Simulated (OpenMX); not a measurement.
# Bi (P2/m) in OpenMX: further runs

Runs on Bi. Level: PBE. Tasks: single point.

Everything below comes from runs of OpenMX 3.8.5. Logs are shortened: lines on timing, memory, paths and dates and some standing lists are left out, and cuts for length are marked.

### Step 1. The structure

The structure is monoclinic, space group P2/m (No. 10). The conventional cell has a = 3.195 Å, b = 3.178 Å, c = 6.357 Å, α = 90.00°, β = 90.72°, γ = 90.00°. Bi (site symmetry m) is surrounded by 6 Bi at 3.18 to 3.20 Å.

This isn't the form of Bi at room conditions, which is rhombohedral.

### Step 2. Single point, PBE

File Bi.dat:

```
System.CurrrentDirectory             ./
System.Name                          Bi
DATA.PATH                            ./DFT_DATA13
level.of.stdout                      1
level.of.fileout                     0
Species.Number                       1
<Definition.of.Atomic.Species
  Bi  Bi8.0-s3p2d2f1         Bi_PBE13
Definition.of.Atomic.Species>

Atoms.Number                         2
Atoms.SpeciesAndCoordinates.Unit     FRAC
<Atoms.SpeciesAndCoordinates
    1  Bi    0.5442472500    0.0000000000    0.7495778900   7.500  7.500
    2  Bi    0.4557527500    0.0000000000    0.2504221100   7.500  7.500
Atoms.SpeciesAndCoordinates>

Atoms.UnitVectors.Unit               Ang
<Atoms.UnitVectors
     3.1946090396    0.0000000000    0.0000000000
     0.0000000000    3.1781022620    0.0000000000
    -0.0793675179    0.0000000000    6.3567985340
Atoms.UnitVectors>

scf.XcType                           GGA-PBE
scf.SpinPolarization                 off
scf.ElectronicTemperature            580.226
scf.energycutoff                     500.0
scf.maxIter                          100
scf.EigenvalueSolver                 band
scf.Kgrid                            7 7 3
scf.Mixing.Type                      rmm-diisk
scf.Init.Mixing.Weight               0.05
scf.Min.Mixing.Weight                0.001
scf.Max.Mixing.Weight                0.3
scf.Mixing.History                   25
scf.Mixing.StartPulay                8
scf.criterion                        1.0e-8
scf.stress.tensor                    on
MD.Type                              nomd
```

Potentials or basis: OpenMX 2013 PBE set, Bi8.0-s3p2d2f1, grid cutoff 500 Ry.

Started as:

```
> openmx Bi.dat -nt 1 > Bi.std
```

Bi.out:

```text
Required cutoff energy (Ryd) for 3D-grids = 500.0000
      Used cutoff energy (Ryd) for 3D-grids = 477.7854, 482.6862, 482.5960
  Num. of grids of a-, b-, and c-axes = 42, 42, 84

  Num.Grid1.    42
  Num.Grid2.    42
  Num.Grid3.    84

  Cell_Volume =    435.532470262096 (Bohr^3)
  GridVol     =      0.002939291587 (Bohr^3)
  Cell vectors (bohr) of the grid cell (gtv)
    gtv_a =  0.143736564892,  0.000000000000,  0.000000000000
    gtv_b =  0.000000000000,  0.142993867592,  0.000000000000
    gtv_c = -0.001785510253,  0.000000000000,  0.143007230879
    |gtv_a| =  0.143736564892
    |gtv_b| =  0.142993867592
    |gtv_c| =  0.143018376898

***********************************************************

***********************************************************
                  SCF history at MD= 1
***********************************************************

   SCF=   1  NormRD=  1.000000000000  Uele= -22.740468957286
   SCF=   2  NormRD=  0.588226457097  Uele= -22.783847484857
   SCF=   3  NormRD=  0.533687102094  Uele= -22.834113885333
   SCF=   4  NormRD=  0.340673615451  Uele= -23.012540966105
   SCF=   5  NormRD=  0.219089247562  Uele= -23.124009699393
   SCF=   6  NormRD=  0.142068857532  Uele= -23.193685850242
   SCF=   7  NormRD=  0.092993836292  Uele= -23.237234888448
   SCF=   8  NormRD=  0.061515818602  Uele= -23.264438395457
   SCF=   9  NormRD=  0.005389903002  Uele= -23.309836789114
   SCF=  10  NormRD=  0.000349717636  Uele= -23.309082249834
   SCF=  11  NormRD=  0.000416328683  Uele= -23.309082012000
   SCF=  12  NormRD=  0.000016581250  Uele= -23.309072045509
   SCF=  13  NormRD=  0.000003565145  Uele= -23.309070100697
   SCF=  14  NormRD=  0.000000560182  Uele= -23.309070044984
   SCF=  15  NormRD=  0.000000030458  Uele= -23.309070289136
   SCF=  16  NormRD=  0.000000002744  Uele= -23.309070285206

***********************************************************
        Total energy (Hartree) at MD = 1
***********************************************************

  Uele.        -23.309070285206

  Ukin.         78.720395120089
  UH0.       -1716.767468410032
  UH1.           0.003807658688
  Una.         -65.887592783007
  Unl.         -11.499961151347
  Uxc0.        -15.270729468491
  Uxc1.        -15.270729468491
  Ucore.      1594.126903995582
  Uhub.          0.000000000000
  Ucs.           0.000000000000
  Uzs.           0.000000000000
  Uzo.           0.000000000000
  Uef.           0.000000000000
  UvdW           0.000000000000
  Utot.       -151.845374507009

  Note:
[... 19 lines left out ...]
  (see also PRB 72, 045121(2005) for the energy contributions)

  Chemical potential (Hartree)      -0.160981429911

***********************************************************
           Eigenvalues (Hartree) of SCF KS-eq.
***********************************************************

   Chemical Potential (Hatree) =  -0.16098142991146
   Number of States            =  29.99999999999994
   Eigenvalues
              Up-spin           Down-spin

   kloop=0
   k1=  -0.42857 k2=  -0.42857 k3=  -0.33333

    1   -0.98577249526426  -0.98577249526426
    2   -0.98533633167013  -0.98533633167013
    3   -0.98499202781596  -0.98499202781596
    4   -0.98489538101924  -0.98489538101924
    5   -0.98322056138819  -0.98322056138819
    6   -0.98310844772236  -0.98310844772236
[... 15 lines left out ...]
   22    0.10032499747968   0.10032499747968
   23    0.19349608624895   0.19349608624895
   [... 29 higher levels ...]

   kloop=1
   k1=  -0.42857 k2=  -0.42857 k3=   0.00000

    1   -0.98733775005044  -0.98733775005044
    2   -0.98608114357555  -0.98608114357555
    3   -0.98605103846266  -0.98605103846266
    4   -0.98531305928987  -0.98531305928987
    5   -0.98478979726484  -0.98478979726484
    6   -0.98182285045163  -0.98182285045163
[... 15 lines left out ...]
   22    0.11530079585523   0.11530079585523
   23    0.13718332548534   0.13718332548534
   [... 29 higher levels ...]

   [... 71 further k-points ...]

   kloop=73
   k1=   0.00000 k2=  -0.00000 k3=   0.00000

    1   -0.99319462174901  -0.99319462174901
    2   -0.99193625617941  -0.99193625617941
    3   -0.99139685767169  -0.99139685767169
    4   -0.98204342987960  -0.98204342987960
    5   -0.98202130837793  -0.98202130837793
    6   -0.98162856214750  -0.98162856214750
[... 15 lines left out ...]
   22    0.23554431777596   0.23554431777596
   23    0.24085380476443   0.24085380476443
   [... 29 higher levels ...]

***********************************************************
                   Mulliken populations
***********************************************************

  Total spin moment (muB)   0.000000000

                    Up spin      Down spin     Sum           Diff
      1   Bi      7.500000000  7.500000000  15.000000000   0.000000000
      2   Bi      7.500000000  7.500000000  15.000000000   0.000000000

 Sum of MulP: up   =    15.00000 down          =    15.00000
              total=    30.00000 ideal(neutral)=    30.00000

  Decomposed Mulliken populations

    1   Bi          Up spin      Down spin     Sum           Diff
            multiple
  s           0    0.951496552  0.951496552   1.902993104   0.000000000
   sum over m      0.951496552  0.951496552   1.902993104   0.000000000
  s           1    0.024064842  0.024064842   0.048129683   0.000000000
   sum over m      0.024064842  0.024064842   0.048129683   0.000000000
  s           2   -0.003174713 -0.003174713  -0.006349425   0.000000000
   sum over m     -0.003174713 -0.003174713  -0.006349425   0.000000000
   sum over m+mul  0.972386681  0.972386681   1.944773363   0.000000000
  px          0    0.412898565  0.412898565   0.825797129   0.000000000
  py          0    0.415314526  0.415314526   0.830629052   0.000000000
  pz          0    0.389516504  0.389516504   0.779033008   0.000000000
   sum over m      1.217729595  1.217729595   2.435459189   0.000000000
  px          1   -0.012672653 -0.012672653  -0.025345306   0.000000000
  py          1   -0.011393446 -0.011393446  -0.022786892   0.000000000
  pz          1   -0.013432433 -0.013432433  -0.026864866   0.000000000
   sum over m     -0.037498532 -0.037498532  -0.074997064   0.000000000
   sum over m+mul  1.180231063  1.180231063   2.360462125   0.000000000
  d3z^2-r^2   0    0.999330649  0.999330649   1.998661299   0.000000000
  dx^2-y^2    0    0.999290834  0.999290834   1.998581668   0.000000000
  dxy         0    0.999245972  0.999245972   1.998491943   0.000000000
  dxz         0    0.999486903  0.999486903   1.998973806   0.000000000
  dyz         0    0.999276856  0.999276856   1.998553712   0.000000000
   sum over m      4.996631214  4.996631214   9.993262429   0.000000000
  d3z^2-r^2   1    0.058840553  0.058840553   0.117681106   0.000000000
  dx^2-y^2    1    0.064515640  0.064515640   0.129031279   0.000000000
  dxy         1    0.047858606  0.047858606   0.095717212   0.000000000
  dxz         1    0.047234718  0.047234718   0.094469435   0.000000000
  dyz         1    0.046469965  0.046469965   0.092939931   0.000000000
   sum over m      0.264919482  0.264919482   0.529838964   0.000000000
   sum over m+mul  5.261550696  5.261550696  10.523101393   0.000000000
  f5z^2-3r^2  0    0.013375462  0.013375462   0.026750924   0.000000000
  f5xz^2-xr^2 0    0.014849580  0.014849580   0.029699160   0.000000000
  f5yz^2-yr^2 0    0.014492253  0.014492253   0.028984507   0.000000000
  fzx^2-zy^2  0    0.015330405  0.015330405   0.030660810   0.000000000
  fxyz        0   -0.001195382 -0.001195382  -0.002390764   0.000000000
  fx^3-3*xy^2 0    0.014466360  0.014466360   0.028932720   0.000000000
  f3yx^2-y^3  0    0.014512881  0.014512881   0.029025763   0.000000000
   sum over m      0.085831560  0.085831560   0.171663120   0.000000000
   sum over m+mul  0.085831560  0.085831560   0.171663120   0.000000000

    2   Bi          Up spin      Down spin     Sum           Diff
            multiple
  s           0    0.951496552  0.951496552   1.902993104   0.000000000
   sum over m      0.951496552  0.951496552   1.902993104   0.000000000
  s           1    0.024064842  0.024064842   0.048129683   0.000000000
   sum over m      0.024064842  0.024064842   0.048129683   0.000000000
  s           2   -0.003174713 -0.003174713  -0.006349425   0.000000000
   sum over m     -0.003174713 -0.003174713  -0.006349425   0.000000000
   sum over m+mul  0.972386681  0.972386681   1.944773363   0.000000000
  px          0    0.412898565  0.412898565   0.825797129   0.000000000
  py          0    0.415314526  0.415314526   0.830629052   0.000000000
  pz          0    0.389516504  0.389516504   0.779033008   0.000000000
   sum over m      1.217729595  1.217729595   2.435459189   0.000000000
  px          1   -0.012672653 -0.012672653  -0.025345306   0.000000000
  py          1   -0.011393446 -0.011393446  -0.022786892   0.000000000
  pz          1   -0.013432433 -0.013432433  -0.026864866   0.000000000
   sum over m     -0.037498532 -0.037498532  -0.074997064   0.000000000
   sum over m+mul  1.180231063  1.180231063   2.360462125   0.000000000
  d3z^2-r^2   0    0.999330649  0.999330649   1.998661299   0.000000000
  dx^2-y^2    0    0.999290834  0.999290834   1.998581668   0.000000000
  dxy         0    0.999245972  0.999245972   1.998491943   0.000000000
  dxz         0    0.999486903  0.999486903   1.998973806   0.000000000
  dyz         0    0.999276856  0.999276856   1.998553712   0.000000000
   sum over m      4.996631214  4.996631214   9.993262429   0.000000000
  d3z^2-r^2   1    0.058840553  0.058840553   0.117681106   0.000000000
  dx^2-y^2    1    0.064515640  0.064515640   0.129031279   0.000000000
  dxy         1    0.047858606  0.047858606   0.095717212   0.000000000
  dxz         1    0.047234718  0.047234718   0.094469436   0.000000000
  dyz         1    0.046469965  0.046469965   0.092939931   0.000000000
   sum over m      0.264919482  0.264919482   0.529838964   0.000000000
   sum over m+mul  5.261550696  5.261550696  10.523101392   0.000000000
  f5z^2-3r^2  0    0.013375462  0.013375462   0.026750924   0.000000000
  f5xz^2-xr^2 0    0.014849580  0.014849580   0.029699160   0.000000000
  f5yz^2-yr^2 0    0.014492253  0.014492253   0.028984507   0.000000000
  fzx^2-zy^2  0    0.015330405  0.015330405   0.030660810   0.000000000
  fxyz        0   -0.001195382 -0.001195382  -0.002390764   0.000000000
  fx^3-3*xy^2 0    0.014466360  0.014466360   0.028932720   0.000000000
  f3yx^2-y^3  0    0.014512881  0.014512881   0.029025763   0.000000000
   sum over m      0.085831560  0.085831560   0.171663119   0.000000000
   sum over m+mul  0.085831560  0.085831560   0.171663119   0.000000000

***********************************************************
       xyz-coordinates (Ang) and forces (Hartree/Bohr)
***********************************************************

<coordinates.forces
  2
    1    Bi     1.67917   0.00000   4.76492  -0.000386813206  0.000000005166  0.000479793651
    2    Bi     1.43608   0.00000   1.59188   0.000386813206 -0.000000005166 -0.000479793651
coordinates.forces>

***********************************************************
       Fractional coordinates of the final structure
***********************************************************

     1     Bi     0.54424725000000   0.00000000000000   0.74957789000000
     2     Bi     0.45575275000000   0.00000000000000   0.25042211000000
```

Run time: 2.8 min. Hardware: 1 thread of Arm Neoverse V1, shared host; peak memory 1.5 GiB.

What came out:

```yaml
Free_energy: -4131.9283 eV
Pressure: 5.9 GPa
Largest_force: 0.032 eV/Å
Band_gap_on_the_k_mesh: none (metal or under the smearing width)
```

Forces in eV/Å, atoms in the order of the input:
```
Bi  -0.020  0.000  0.025
Bi   0.020  0.000 -0.025
```

Caveat: the basis has few d functions beyond the semicore shells, which can make volumes several per cent too large; spin-orbit coupling is left out, which moves the levels of the heavy elements; the basis of atomic orbitals isn't converged, which shifts pressures, moduli and gaps.

### Step 3. Single point, PBE

This run uses another cell than the first one, of 33.61 Å³/atom, 1.042 times its volume.

Edit Bi.dat of step 2 so:

```diff
@@ -19,5 +19,5 @@
 <Atoms.UnitVectors
-     3.1946090396    0.0000000000    0.0000000000
-     0.0000000000    3.1781022620    0.0000000000
-    -0.0793675179    0.0000000000    6.3567985340
+     3.2383762460    0.0000000000    0.0000000000
+     0.0000000000    3.2216433200    0.0000000000
+    -0.0804548793    0.0000000000    6.4438887882
 Atoms.UnitVectors>
```

Potentials or basis: OpenMX 2013 PBE set, Bi8.0-s3p2d2f1, grid cutoff 500 Ry.

Started as:

```
> openmx Bi.dat -nt 1 > Bi.std
```

It took 2.8 min on 1 thread of Arm Neoverse V1, shared host; peak memory 1.6 GiB.

It converged, with:

| Quantity | Value |
| --- | --- |
| Free energy | -4132.0057 eV |
| Pressure | 3.2 GPa |
| Largest force | 0.042 eV/Å |
| Band gap on the k mesh | none (metal or under the smearing width) |

Forces in eV/Å, atoms in the order of the input:
```
Bi  -0.039  0.000  0.016
Bi   0.039  0.000 -0.016
```

Levels at points of the mesh, in eV from the Fermi level:
| k point | band 11 | band 12 | band 13 | band 14 | band 15 | band 16 | band 17 | band 18 | band 19 | band 20 |
| --- | --- | --- | --- | --- | --- | --- | --- | --- | --- | --- |
| (0.00, 0.00, 0.00) | -13.05 | -11.06 | -5.02 | 3.30 | 3.35 | 3.38 | 4.91 | 5.29 | 7.07 | 8.47 |

Caveat: the basis has few d functions beyond the semicore shells, which can make volumes several per cent too large; spin-orbit coupling is left out, which moves the levels of the heavy elements; the basis of atomic orbitals isn't converged, which shifts pressures, moduli and gaps.

### Step 4. Single point, PBE

This run uses another cell than the first one, of 34.96 Å³/atom, 1.083 times its volume.

Edit Bi.dat of step 3 so:

```diff
@@ -19,5 +19,5 @@
 <Atoms.UnitVectors
-     3.2383762460    0.0000000000    0.0000000000
-     0.0000000000    3.2216433200    0.0000000000
-    -0.0804548793    0.0000000000    6.4438887882
+     3.2809913467    0.0000000000    0.0000000000
+     0.0000000000    3.2640382254    0.0000000000
+    -0.0815136175    0.0000000000    6.5286865229
 Atoms.UnitVectors>
```

Started as:

```
> openmx Bi.dat -nt 1 > Bi.std
```

Run time: 2.9 min. Hardware: 1 thread of Arm Neoverse V1, shared host; peak memory 1.7 GiB.

It converged, with:

| Property | Result |
| --- | --- |
| Free energy | -4132.0443 eV |
| Pressure | 1.1 GPa |
| Largest force | 0.051 eV/Å |
| Band gap on the k mesh | none (metal or under the smearing width) |

Forces in eV/Å, atoms in the order of the input:
```
Bi  -0.050  0.000  0.011
Bi   0.050  0.000 -0.011
```

Levels at points of the mesh, in eV from the Fermi level:
| k point | band 13 | band 14 | band 15 | band 16 | band 17 | band 18 |
| --- | --- | --- | --- | --- | --- | --- |
| (0.00, 0.00, 0.00) | -4.78 | 3.19 | 3.24 | 3.27 | 4.71 | 5.07 |

Caveat: the basis has few d functions beyond the semicore shells, which can make volumes several per cent too large; spin-orbit coupling is left out, which moves the levels of the heavy elements; the basis of atomic orbitals isn't converged, which shifts pressures, moduli and gaps.

(Part 1 of 2 ends here.)
